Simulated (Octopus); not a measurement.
# CaC2 (I4/mmm) in Octopus: reference runs

Reference runs on CaC2: the cell as given.

All numbers are computed with Octopus 16.4; they aren't measurements. Logs are shortened: lines on timing, memory, paths and dates and some standing lists are left out, and cuts for length are marked.

**1. Starting point**

It takes space group I4/mmm (No. 139, tetragonal). The conventional cell has a = 3.869 Å, b = 3.869 Å, c = 6.404 Å, α = 90.00°, β = 90.00°, γ = 90.00°. Ca (site symmetry 4/mmm) has 10 C at 2.58 to 2.81 Å as nearest neighbours. C (site symmetry 4mm) is surrounded by 1 C at 1.25 Å.

The cell comes from a database or a generator and needn't be the stable form of this composition.

**2. Single point, PBEsol**

File inp:

```
CalculationMode = gs
UnitsOutput = eV_Angstrom
PeriodicDimensions = 3
ExperimentalFeatures = yes
PseudopotentialSet = pseudodojo_pbesol
%LatticeParameters
 1*angstrom | 1*angstrom | 1*angstrom
%
%LatticeVectors
 -1.9342985994 | 1.9342985994 | 3.2021112425
 1.9342985994 | -1.9342985994 | 3.2021112425
 1.9342985994 | 1.9342985994 | -3.2021112425
%
%ReducedCoordinates
 "Ca" | 0 | 0 | 0
 "C" | 0.40210728 | 0.40210728 | 0
 "C" | 0.59789272 | 0.59789272 | 0
%
%Spacing
 0.13585410*angstrom | 0.13585410*angstrom | 0.13585410*angstrom
%
DerivativesOrder = 8
%KPointsGrid
 10 | 10 | 10
%
KPointsUseSymmetries = yes
XCFunctional = gga_x_pbe_sol + gga_c_pbe_sol
SmearingFunction = fermi_dirac
Smearing = 0.05*eV
ExtraStates = 7
Eigensolver = chebyshev_filter
ConvRelDens = 3e-7
MaximumIter = 120
```

Potentials or basis: pseudodojo_pbesol (PseudoDojo 0.4, PBEsol).

The run is started by

```sh
OMP_NUM_THREADS=1 octopus > out.log
```

out.log:

```text
Running octopus

[... 13 lines left out ...]

Input: [AllElectronType = no]
Input: [PseudopotentialSet = pseudodojo_pbesol]
Reading Coordinates from ReducedCoordinates block

****************************** Species *******************************
  Species 'Ca'
    type             : pseudopotential
    file             : 'Ca.upf'
    file format      : UPF2
    valence charge   : 10.0
    atomic number    :  20
    form on file     : kleinman-bylander
    lmax             : 2
    llocal           : -1
    projectors per l : 2
    total projectors : 6
    application form : kleinman-bylander
    orbitals         :  5
    bound orbitals   :  5

  Species 'C'
    type             : pseudopotential
    file             : 'C.upf'
    file format      : UPF2
    valence charge   : 4.0
    atomic number    :   6
    form on file     : kleinman-bylander
    lmax             : 1
    llocal           : -1
    projectors per l : 2
    total projectors : 4
    application form : kleinman-bylander
    orbitals         :  4
    bound orbitals   :  4

**********************************************************************

***************************** Symmetries *****************************
Space group No.  139
International: I4/mmm
Schoenflies: D4h^17
Info: The system has    16 symmorphic symmetries that can be used.
  Index                Rotation matrix                      Fractional translations
    1 :     1   0   0     0   1   0     0   0   1      0.000000    0.000000    0.000000
[... 298 lines left out ...]
**   Symmetrization discrepancy ratio (scalar) =  2.34493E-02

*********************** SCF CYCLE ITER #    1 ************************
 etot  = -1.41305311E+03 abs_ev   =  4.72E+01 rel_ev   =  1.99E-01
 ediff =        5.19E+01 abs_dens =  2.50E+00 rel_dens =  1.39E-01
Matrix vector products: 2550
Converged eigenvectors: 0

#  State  KPoint  Eigenvalue [eV]  Occupation    Error
      1       1      -37.044933    2.000000   ( 2.2E-06)
      1       8      -37.044045    2.000000   ( 3.7E-05)
      1       2      -37.043826    2.000000   ( 3.5E-05)
      1       3      -37.043168    2.000000   ( 5.4E-05)
      1       4      -37.042364    2.000000   ( 6.5E-05)
      1      16      -37.042219    2.000000   ( 7.4E-05)
      1      37      -37.041721    2.000000   ( 1.0E-04)
      1       7      -37.041646    2.000000   ( 1.1E-04)
[... 23 lines left out ...]
     16     100       14.897458    0.000000   ( 1.6E-01)
     16      92       14.959019    0.000000   ( 1.6E-01)
     16      78       15.028997    0.000000   ( 1.2E-01)
     16      95       15.357730    0.000000   ( 2.0E-01)
     16      98       15.813450    0.000000   ( 1.6E-01)
     16      62       15.880179    0.000000   ( 2.7E-01)
     16      52       16.202687    0.000000   ( 1.5E-01)
     16     102       16.502887    0.000000   ( 1.7E-01)

Density of states:

------------------------%---------------------------------------------
------------------------%---------------------------------------------
------------------------%---------------------------------------------
------------------------%---------------------------------------------
------------------------%---------------------------------------------
------------------------%-------------------%-------------------------
------------------------%-------------------%-------------------------
%-----------------------%---%---------------%--------------%%%--------
%-----------------------%---%-------------%%%%%-------%%--%%%%--------
%-----------------------%---%-------------%%%%%-----%%%%%%%%%%%%%%%---
                                                ^

Fermi energy =    -0.132247 eV

**********************************************************************

*********************** SCF CYCLE ITER #    2 ************************
 etot  = -1.39208409E+03 abs_ev   =  1.07E+01 rel_ev   =  4.75E-02
 ediff =        7.71E-01 abs_dens =  8.97E-01 rel_dens =  4.98E-02
Matrix vector products: 2550
Converged eigenvectors: 0
[... 187 lines left out ...]
*********************** SCF CYCLE ITER #   18 ************************
 etot  = -1.37808205E+03 abs_ev   =  1.09E-05 rel_ev   =  5.01E-08
 ediff =        7.18E-07 abs_dens =  1.15E-06 rel_dens =  6.38E-08
Matrix vector products: 2550
Converged eigenvectors: 20

#  State  KPoint  Eigenvalue [eV]  Occupation    Error
      1       1      -37.602250    2.000000   ( 1.7E-08)
      1       8      -37.601443    2.000000   ( 2.6E-08)
      1       2      -37.601232    2.000000   ( 2.7E-08)
      1       3      -37.600621    2.000000   ( 2.8E-08)
      1       4      -37.599891    2.000000   ( 2.7E-08)
      1      16      -37.599773    2.000000   ( 3.3E-08)
      1      37      -37.599331    2.000000   ( 3.3E-08)
      1       7      -37.599221    2.000000   ( 2.7E-08)
[... 23 lines left out ...]
     16       7       10.834553    0.000000   ( 1.2E-02)
     16      84       10.850579    0.000000   ( 1.3E-02)
     15       1       10.851185    0.000000   ( 1.1E-02)
     16      78       10.875275    0.000000   ( 4.2E-03)
     16      48       10.889087    0.000000   ( 4.4E-03)
     16      62       10.978153    0.000000   ( 8.6E-03)
     16      40       11.028837    0.000000   ( 7.4E-03)
     16       1       13.989430    0.000000   ( 4.3E-03)

Density of states:

-------------------------%--------------------------------------------
-------------------------%--------------------------------------------
-------------------------%--------------------------------------------
-------------------------%--------------------------------------------
-------------------------%--------------------------------------------
-------------------------%-----------------------------------%--------
-------------------------%-----------------------%-----------%%-------
%------------------------%---------%-------------%----------%%%%------
%------------------------%---------%-----------%%%%%------%%%%%%------
%------------------------%---------%----------%%%%%%----%%%%%%%%%-----
                                                     ^

Fermi energy =     1.855294 eV

**********************************************************************

Info: SCF converged in   18 iterations

** Warning:
**   Some of the states are not fully converged!

Info: Number of matrix-vector products:      45900
Info: Finished writing information to 'restart/gs'.

Octopus emitted 22 warnings.
```

Run time: 20 min. Hardware: 1 thread of Arm Neoverse V2, shared host; peak memory 2.5 GiB.

What came out:

| Quantity | Value |
| --- | --- |
| Free energy | -1378.0820 eV |
| Largest force | 0.760 eV/Å |
| Band gap on the k mesh | 1.21 eV, indirect (least direct gap 2.26 eV) |

Forces on the atoms (eV/Å):
```
Ca   0.000  0.000  0.000
C    0.000  0.000 -0.760
C    0.000  0.000  0.760
```
